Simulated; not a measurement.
# GaSb: what symmetry allows forces and stress to be

```yaml
crystal:
  lattice:
    - [-0.05359, 3.04211, 2.95034]
    - [2.93933, -0.04258, 2.93933]
    - [2.95034, 3.04211, -0.05359]
  atoms:
    - { symbol: Ga, position: [0.99948, 0.98667, 0.99948] }
    - { symbol: Sb, position: [0.75052, 0.76333, 0.75052] }
```

All numbers below come from DFT PBE, scalar-relativistic, plane waves, PAW.

Cutoff 420 eV; k points 10×10×10 on the computed 2-atom cell (Γ-centred); Gaussian smearing, width 0.10 eV; no spin polarisation.

This distorted cell has space group Cm, with 2 operations.

Without a calculation: in which directions can each atom feel a force?

A force must be left unchanged by every operation that keeps its atom in place, so it lies in the space that those operations leave fixed. Atoms that the group maps onto each other feel forces of one size.
```
atom site symmetry operations at the site equivalent to atom allowed force (Cartesian)
 Ga1              m                       2                   1  in the plane normal to (0.71, 0.00, -0.71)
 Sb2              m                       2                   2  in the plane normal to (0.71, 0.00, -0.71)
```

That leaves 4 independent force components of 6, tied by 2 conditions that the forces sum to zero, so 2 remain. A relaxation in this cell that keeps the symmetry moves the atoms in these directions alone.

And the stress tensor?

It must be invariant under the point group, which leaves 4 independent components: xx = zz, yz = xy.

Do the computed values obey this?

Yes. Forces (eV/Å):
```
Ga1  0.978  0.522  0.978
Sb2 -0.978 -0.522 -0.978
```

Stress (GPa, compression positive, xx yy zz yz xz xy): 6.91 5.90 6.91 3.69 2.40 3.69. The program imposes the same operations on density, forces and stress, so this confirms the analysis and is no independent test of the calculation.

Run time: the PBE single point behind this (2 atoms in its input) took 17 s of wall time on one thread (processor not recorded). The program was a development build.
